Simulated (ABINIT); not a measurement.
# Mo2C (P-3m1) in ABINIT: a series of runs

One crystal, Mo2C, is run at these levels: LDA, PBEsol; tasks: single point, relaxation of cell and atoms.

Everything below comes from runs of ABINIT 10.8.3 (patched build). Logs are shortened: lines on timing, memory, paths and dates and some standing lists are left out, and cuts for length are marked. The log counts tension as positive stress, the text compression.

## Step 1: The crystal as given

Symmetry: P-3m1, No. 164, trigonal system. Conventional cell: a = 3.056 Å, b = 3.056 Å, c = 4.639 Å, α = 90.00°, β = 90.00°, γ = 120.00°. Mo (site symmetry 3m) has 3 C at 2.11 Å as nearest neighbours. C (site symmetry -3m) has 6 Mo at 2.11 Å as nearest neighbours.

The cell comes from a database or a generator and needn't be the stable form of this composition.

## Step 2: Single point, LDA

The input, run.abi:

```
# Pseudopotentials
pp_dirpath "./"
pseudos "Mo.upf, C.upf"

# Structure
acell 3*1.0
rprim
     5.7750969593     0.0000000000     0.0000000000
    -2.8875484796     5.0013806760     0.0000000000
     0.0000000000     0.0000000000     8.7663579505
ntypat 2
znucl 42 6
natom 3
typat 1 1 2
xred
     0.6666666667     0.3333333333     0.7502315700
     0.3333333333     0.6666666667     0.2497684300
     0.0000000000     0.0000000000     0.5000000000

# Plane-wave basis
ecut 35.0

# k points
kptopt 1
ngkpt 8 8 4
nshiftk 1
shiftk 0.0 0.0 0.0

# Exchange and correlation
ixc 7

# Bands and occupations
nband 20
occopt 3
tsmear 0.05 eV

# SCF cycle
nstep 100
tolvrs 1.0e-10

# Output
iomode 3
prtwf 0
prteig 0
prtebands 0
enunit 2
prtden 1
prtvha 1
prtvclmb 1
prtpot 1
prtelf 1
```

Potentials or basis: PseudoDojo NC SR LDA v0.4.1 standard.

Started as:

```console
$ abinit run.abi > log 2>&1
```

run.abo:

```text
.Version 10.8.3 of ABINIT
 Symmetries : space group P-3 m 1 (#164); Bravais hP (primitive hexag.)
================================================================================
 Values of the parameters that define the memory need of the present run
     intxc =       0    ionmov =       0      iscf =       7    lmnmax =       6
     lnmax =       6     mgfft =      48  mpssoang =       3    mqgrid =    3001
     natom =       3  nloc_mem =       1    nspden =       1   nspinor =       1
    nsppol =       1      nsym =      12    n1xccc =    2501    ntypat =       2
    occopt =       3   xclevel =       1
       mpw =        2531          nfft =       49152          nkpt =          35
================================================================================
================================================================================

--------------------------------------------------------------------------------
------------- Echo of variables that govern the present computation ------------
--------------------------------------------------------------------------------
 -outvars: echo values of preprocessed input variables --------
            acell      1.0000000000E+00  1.0000000000E+00  1.0000000000E+00 Bohr
              amu      9.59400000E+01  1.20110000E+01
             ecut      3.50000000E+01 Hartree
           enunit           2
              ixc           7
         kptrlatt        8    0    0      0    8    0      0    0    4
          kptrlen      3.50654318E+01
            natom           3
            nband          20
            ngfft          32      32      48
             nkpt          35
            nstep         100
             nsym          12
           ntypat           2
           occopt           3
        prtebands           0
           prteig           0
           prtelf           1
           prtpot           1
         prtvclmb           1
           prtvha           1
            prtwf           0
            rprim      5.7750969593E+00  0.0000000000E+00  0.0000000000E+00
                      -2.8875484796E+00  5.0013806760E+00  0.0000000000E+00
                       0.0000000000E+00  0.0000000000E+00  8.7663579505E+00
          spgroup         164
           tolvrs      1.00000000E-10
           tsmear      1.83746611E-03 Hartree
            typat      1  1  2
           xangst      1.5280248498E+00  8.8220555833E-01  3.4802918784E+00
                       1.7639211216E-11  1.7644111167E+00  1.1586649685E+00
                       0.0000000000E+00  0.0000000000E+00  2.3194784234E+00
            xcart      2.8875484797E+00  1.6671268920E+00  6.5767984884E+00
                       3.3333278276E-11  3.3342537840E+00  2.1895594621E+00
                       0.0000000000E+00  0.0000000000E+00  4.3831789752E+00
             xred      6.6666666667E-01  3.3333333333E-01  7.5023157000E-01
                       3.3333333333E-01  6.6666666667E-01  2.4976843000E-01
                       0.0000000000E+00  0.0000000000E+00  5.0000000000E-01
            znucl       42.00000    6.00000

================================================================================

 chkinp: Checking input parameters for consistency.

================================================================================
== DATASET  1 ==================================================================

--- !DatasetInfo
iteration_state: {dtset: 1, }
dimensions: {natom: 3, nkpt: 35, mband: 20, nsppol: 1, nspinor: 1, nspden: 1, mpw: 2531, }
cutoff_energies: {ecut:  35.0, pawecutdg:  -1.0, }
electrons: {nelect:   3.20000000E+01, charge:   0.00000000E+00, occopt:   3.00000000E+00, tsmear:   1.83746611E-03, }
meta: {optdriver: 0, ionmov: 0, optcell: 0, iscf: 7, paral_kgb: 0, }
...

 Exchange-correlation functional for the present dataset will be:
  LDA: Perdew-Wang 92 LSD fit to Ceperley-Alder data - ixc=7
  J.P.Perdew and Y.Wang, PRB 45, 13244 (1992)

 Real(R)+Recip(G) space primitive vectors, cartesian coordinates (Bohr,Bohr^-1):
 R(1)=  5.7750970  0.0000000  0.0000000  G(1)=  0.1731573  0.0999724  0.0000000
 R(2)= -2.8875485  5.0013807  0.0000000  G(2)=  0.0000000  0.1999448  0.0000000
 R(3)=  0.0000000  0.0000000  8.7663580  G(3)=  0.0000000  0.0000000  0.1140725
 Unit cell volume ucvol=  2.5320273E+02 bohr^3
 Angles (23,13,12)=  9.00000000E+01  9.00000000E+01  1.20000000E+02 degrees

 getcut: wavevector=  0.0000  0.0000  0.0000  ngfft=  32  32  48
         ecut(hartree)=     35.000   => boxcut(ratio)=   2.05600

--- Pseudopotential description ------------------------------------------------
- pspini: atom type   1  psp file is ./Mo.upf
[... 53 lines left out ...]

--- !ResultsGS
iteration_state: {dtset: 1, }
comment   : Summary of ground state results
lattice_vectors:
- [  5.7750970,   0.0000000,   0.0000000, ]
- [ -2.8875485,   5.0013807,   0.0000000, ]
- [  0.0000000,   0.0000000,   8.7663580, ]
lattice_lengths: [   5.77510,    5.77510,    8.76636, ]
lattice_angles: [ 90.000,  90.000, 120.000, ] # degrees, (23, 13, 12)
lattice_volume:   2.5320273E+02
convergence: {deltae: -1.904E-12, res2:  5.595E-12, residm:  1.233E-03, diffor: null, }
etotal    :  -1.46784753E+02
entropy   :   0.00000000E+00
fermie    :   5.85077056E-01
cartesian_stress_tensor: # hartree/bohr^3
- [  3.55188969E-04,  -1.83675369E-13,   0.00000000E+00, ]
- [ -1.83675369E-13,   3.55188970E-04,   0.00000000E+00, ]
- [  0.00000000E+00,   0.00000000E+00,   4.18411182E-04, ]
pressure_GPa:  -1.1070E+01
xred      :
- [  6.6667E-01,   3.3333E-01,   7.5023E-01, Mo]
- [  3.3333E-01,   6.6667E-01,   2.4977E-01, Mo]
- [  0.0000E+00,   0.0000E+00,   5.0000E-01,  C]
cartesian_forces: # hartree/bohr
- [  4.66251085E-29,   2.60217183E-28,  -6.03401398E-03, ]
- [  4.66251085E-29,   4.48650316E-29,   6.03401398E-03, ]
- [ -9.32502170E-29,  -3.05082215E-28,   2.89120579E-19, ]
force_length_stats: {min:   2.89120579E-19, max:   6.03401398E-03, mean:   4.02267598E-03, }
...

 Integrated electronic density in atomic spheres:
 ------------------------------------------------
 Atom  Sphere_radius  Integrated_density
    1        2.00000         10.51594459
    2        2.00000         10.51594459
    3        2.00000          4.18455468
================================================================================

 ----iterations are completed or convergence reached----

 Mean square residual over all n,k,spin=   25.190E-07; max=  12.329E-04
 reduced coordinates (array xred) for    3 atoms
       0.666666666667      0.333333333333      0.750231570000
       0.333333333333      0.666666666667      0.249768430000
       0.000000000000      0.000000000000      0.500000000000
 rms dE/dt=  2.4936E-02; max dE/dt=  5.2896E-02; dE/dt below (all hartree)
    1      -0.000000000000     -0.000000000000      0.052896326405
    2      -0.000000000000     -0.000000000000     -0.052896326405
    3       0.000000000000      0.000000000000      0.000000000000

 cartesian coordinates (angstrom) at end:
    1      1.52802484978058     0.88220555833145     3.48029187839389
    2      0.00000000001764     1.76441111666290     1.15866496848192
    3      0.00000000000000     0.00000000000000     2.31947842343790

 cartesian forces (hartree/bohr) at end:
    1      0.00000000000000     0.00000000000000    -0.00603401397748
    2      0.00000000000000     0.00000000000000     0.00603401397748
    3     -0.00000000000000    -0.00000000000000     0.00000000000000
 frms,max,avg= 2.8444615E-03 6.0340140E-03   0.000E+00  0.000E+00  0.000E+00 h/b

 cartesian forces (eV/Angstrom) at end:
    1      0.00000000000000     0.00000000000000    -0.31028147411340
    2      0.00000000000000     0.00000000000000     0.31028147411340
    3     -0.00000000000000    -0.00000000000000     0.00000000000000
 frms,max,avg= 1.4626809E-01 3.1028147E-01   0.000E+00  0.000E+00  0.000E+00 e/A
 length scales=  1.000000000000  1.000000000000  1.000000000000 bohr
              =  0.529177210544  0.529177210544  0.529177210544 angstroms
 Fermi (or HOMO) energy (hartree) =   0.58508   Average Vxc (hartree)=  -0.50309
 Eigenvalues (hartree) for nkpt=  35  k points:
 kpt#   1, nband= 20, wtk=  0.00391, kpt=  0.0000  0.0000  0.0000 (reduced coord)
  -1.67306   -1.66694   -0.74018   -0.71385   -0.71385   -0.70837   -0.70837   -0.70263
   0.10971    0.31883    0.40045    0.40045    0.49579    0.53753    0.53862    0.53862
   0.54618    0.54618    0.60454    0.60454
      occupation numbers for kpt#   1
   2.00000    2.00000    2.00000    2.00000    2.00000    2.00000    2.00000    2.00000
   2.00000    2.00000    2.00000    2.00000    2.00000    2.00000    2.00000    2.00000
   2.00000    2.00000    0.00005    0.00005
 prteigrs : prtvol=0 or 1, do not print more k-points.

 Fermi (or HOMO) energy (eV) =  15.92076   Average Vxc (eV)= -13.68971
 Eigenvalues (   eV  ) for nkpt=  35  k points:
 kpt#   1, nband= 20, wtk=  0.00391, kpt=  0.0000  0.0000  0.0000 (reduced coord)
 -45.52616  -45.35972  -20.14146  -19.42497  -19.42497  -19.27566  -19.27566  -19.11940
   2.98530    8.67590   10.89676   10.89676   13.49107   14.62703   14.65666   14.65666
  14.86234   14.86234   16.45034   16.45034
 prteigrs : prtvol=0 or 1, do not print more k-points.

--- !EnergyTerms
iteration_state     : {dtset: 1, }
comment             : Components of total free energy in Hartree
kinetic             :  4.84876893581688E+01
hartree             :  1.99210002423393E+01
xc                  : -2.26570182162369E+01
Ewald energy        : -1.23705848315442E+02
psp_core            :  4.56197793008849E+00
local_psp           : -9.03844414090569E+01
non_local_psp       :  1.69923057067518E+01
internal            : -1.46784334703387E+02
'-kT*entropy'       : -4.18735828254640E-04
total_energy        : -1.46784753439216E+02
total_energy_eV     : -3.99421662085559E+03
band_energy         : -8.76200215049192E+00
...

 Cartesian components of stress tensor (hartree/bohr^3)
  sigma(1 1)=  3.55188969E-04  sigma(3 2)=  0.00000000E+00
  sigma(2 2)=  3.55188970E-04  sigma(3 1)=  0.00000000E+00
  sigma(3 3)=  4.18411182E-04  sigma(2 1)= -1.83675369E-13

-Cartesian components of stress tensor (GPa)         [Pressure= -1.1070E+01 GPa]
- sigma(1 1)=  1.04500203E+01  sigma(3 2)=  0.00000000E+00
- sigma(2 2)=  1.04500203E+01  sigma(3 1)=  0.00000000E+00
- sigma(3 3)=  1.23100820E+01  sigma(2 1)= -5.40391594E-09

== END DATASET(S) ==============================================================
================================================================================

 -outvars: echo values of variables after computation  --------
            acell      1.0000000000E+00  1.0000000000E+00  1.0000000000E+00 Bohr
           etotal     -1.4678475344E+02
            fcart      4.6625108498E-29  2.6021718311E-28 -6.0340139775E-03
                       4.6625108498E-29  4.4865031571E-29  6.0340139775E-03
                      -9.3250216997E-29 -3.0508221468E-28  2.8912057933E-19
            rprim      5.7750969593E+00  0.0000000000E+00  0.0000000000E+00
                      -2.8875484796E+00  5.0013806760E+00  0.0000000000E+00
                       0.0000000000E+00  0.0000000000E+00  8.7663579505E+00
           strten      3.5518896921E-04  3.5518896974E-04  4.1841118228E-04
                       0.0000000000E+00  0.0000000000E+00 -1.8367536943E-13
           xangst      1.5280248498E+00  8.8220555833E-01  3.4802918784E+00
                       1.7639211216E-11  1.7644111167E+00  1.1586649685E+00
                       0.0000000000E+00  0.0000000000E+00  2.3194784234E+00
             xred      6.6666666667E-01  3.3333333333E-01  7.5023157000E-01
                       3.3333333333E-01  6.6666666667E-01  2.4976843000E-01
                       0.0000000000E+00  0.0000000000E+00  5.0000000000E-01
 Calculation completed.
```

Wall time 38 s (1 thread of Intel Xeon 6975P-C (Granite Rapids), shared host); peak memory 0.08 GiB.

What came out:

```
Free energy                                           : -3994.2166 eV
Pressure                                              : -11.1 GPa
Largest force                                         : 0.310 eV/Å
Band gap on the k mesh                                : none (metal or under the smearing width)
Valence electrons inside the program's atomic spheres : Mo 10.52; C 4.18
```

Forces on the atoms (eV/Å):
```
Mo   0.000  0.000 -0.310
Mo   0.000  0.000  0.310
C    0.000  0.000  0.000
```

Stress tensor (GPa, compression positive):
```
-10.45   0.00   0.00
  0.00 -10.45   0.00
  0.00   0.00 -12.31
```

## Step 3: Single point, PBEsol

The input, run.abi:

```
# Pseudopotentials
pp_dirpath "./"
pseudos "Mo.upf, C.upf"

# Structure
acell 5.7750969593 5.7750969592 8.7663579505
rprim
     1.0000000000     0.0000000000     0.0000000000
    -0.5000000000     0.8660254038     0.0000000000
     0.0000000000     0.0000000000     1.0000000000
ntypat 2
znucl 42 6
natom 3
typat 1 1 2
xred
     0.6666666667     0.3333333333     0.7502315700
     0.3333333333     0.6666666667     0.2497684300
     0.0000000000     0.0000000000     0.5000000000

# Plane-wave basis
ecut 37.0

# k points
kptopt 1
ngkpt 8 8 4
nshiftk 1
shiftk 0.0 0.0 0.0

# Exchange and correlation
ixc -116133

# Bands and occupations
nband 20
occopt 3
tsmear 0.00183747

# SCF cycle
nstep 100
tolvrs 1.0e-10

# Output
iomode 3
prtwf 0
prtden 0
prteig 0
prtebands 0
enunit 2
```

Potentials or basis: PseudoDojo NC SR PBEsol v0.4.1 standard.

Started as:

```console
$ abinit run.abi > log 2>&1
```

Run time: 64 s. Hardware: 1 thread of Arm Neoverse V1, shared host; peak memory 0.09 GiB.

The run converged. Its results:

```yaml
Free_energy: -3988.4003 eV
Pressure: -5.7 GPa
Largest_force: 0.212 eV/Å
Band_gap_on_the_k_mesh: none (metal or under the smearing width)
Valence_electrons_inside_the_program's_atomic_spheres: Mo 10.53; C 4.17
```

Forces in eV/Å, atoms in the order of the input:
```
Mo   0.000  0.000 -0.212
Mo   0.000  0.000  0.212
C    0.000  0.000  0.000
```

Stress tensor (GPa, compression positive):
```
-5.20  0.00  0.00
 0.00 -5.20  0.00
 0.00  0.00 -6.81
```

Levels at points of the mesh, in eV from the Fermi level:
```tsv
k point	band 12	band 13	band 14	band 15	band 16	band 17	band 18	band 19	band 20
(0.00, 0.00, 0.00)	-5.03	-2.50	-1.30	-1.27	-1.27	-1.07	-1.07	0.54	0.54
(0.50, 0.00, 0.00)	-5.08	-4.85	-2.69	-1.27	1.13	1.97	2.50	2.56	2.91
(0.00, 0.00, 0.50)	-5.33	-2.66	-2.10	-2.10	-2.03	0.72	0.72	1.31	1.31
(0.50, 0.00, 0.50)	-4.81	-3.66	-1.85	-1.48	-0.41	0.68	1.51	2.03	2.61
```

(Continued in part 2 of 2.)
